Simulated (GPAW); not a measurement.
The system is SrFeO3.

```xyz
5
Lattice="3.8288 0.0000 0.0000 0.0000 3.8288 0.0000 0.0000 0.0000 3.8288" Properties=species:S:1:pos:R:3 pbc="T T T"
Sr    0.0000    0.0000    0.0000
Fe    1.9144    1.9144    1.9144
O     1.9144    1.9144    0.0000
O     1.9144    0.0000    1.9144
O     0.0000    1.9144    1.9144
```

The cell is a database's computed one.

Base run:

| Item | Value |
| --- | --- |
| Program | GPAW 26.7.0 |
| Functional | PBEsol |
| Potentials or basis | PAW data sets generated in the run's folder for this functional |
| Cutoff | 800 eV |
| Basis | pw |
| k mesh | 5 × 5 × 5 |
| Occupations | fermi-dirac, width 0.05 eV |
| Spin | collinear spin, ferromagnetic start |
| Starting moments | [0.0, 3.0, 0.0, 0.0, 0.0] μB |

Its results: band gap on the k mesh none (metal or under the smearing width); pressure -4.7 GPa; net moment 3.10 μB per cell; site moments Sr +0.01; Fe +2.60; O +0.09 μB.

Problem. The run is repeated on the same cell with these changes: hubbard terms from none to Fe d U = 3 eV. What comes out?

Solution. Band gap on the k mesh none (metal or under the smearing width); pressure 2.5 GPa; net moment 4.00 μB per cell; site moments Sr +0.01; Fe +3.60; O +0.07 μB.

Caveats: a cell with one magnetic atom can't hold antiferromagnetic order, which such compounds often take; semilocal functionals often make such compounds metallic where correlation or magnetic order opens a gap, which also shifts bond lengths (some runs).

Wall times with 5 atoms in the input: PBEsol+U single point, 39 s; PBEsol single point, 39 s. They ran on one thread of Arm Neoverse V2. Each time covers all that its run computed. The hosts were shared with other jobs, which can slow a run.
